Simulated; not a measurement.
**How long does this run take?**

```yaml
crystal:
  lattice:
    - [0.0, 2.77, 2.77]
    - [2.77, 0.0, 2.77]
    - [2.77, 2.77, 0.0]
  atoms:
    - { symbol: Hg, position: [0.0, 0.0, 0.0] }
    - { symbol: F, position: [0.25, 0.25, 0.25] }
    - { symbol: F, position: [0.75, 0.75, 0.75] }
kpoints:
  mp_grid: { grid: [6, 6, 6] }
scf:
  occupations: { method: fermi_dirac, width: 0.02 }
hamiltonian:
  xc: pbe
  pseudopotentials: { kind: paw }
output:
  forces: true
  stress: true
  populations: true
  efg: { quadrupole_moments_barn: { Hg: 0.387 }, contact_densities: true }
relax:
  f_tol: 0.02
  max_steps: 60
```

```sh
dft run input.yaml --threads 1 --pin off --max-ram 3072MiB --backend cpu --events-out ev --progress --plain --runs-dir out
```

It runs on 1 thread of Arm Neoverse V1 (aarch64; 8 cores open to the job, memory cap 3.0 GiB, no GPU), a shared host with a load of 1.2 a core.

Question: Estimate the wall time and the peak memory.

Answer: About 3.1 s of wall time (3.1 s of CPU time) and 0.35 GiB. The run holds 34 valence electrons in 21 bands, about 869 plane waves a k-point and 16 irreducible k-points, and took 6 SCF iterations, over 1 ionic steps. Times on a shared host vary by tens of per cent.
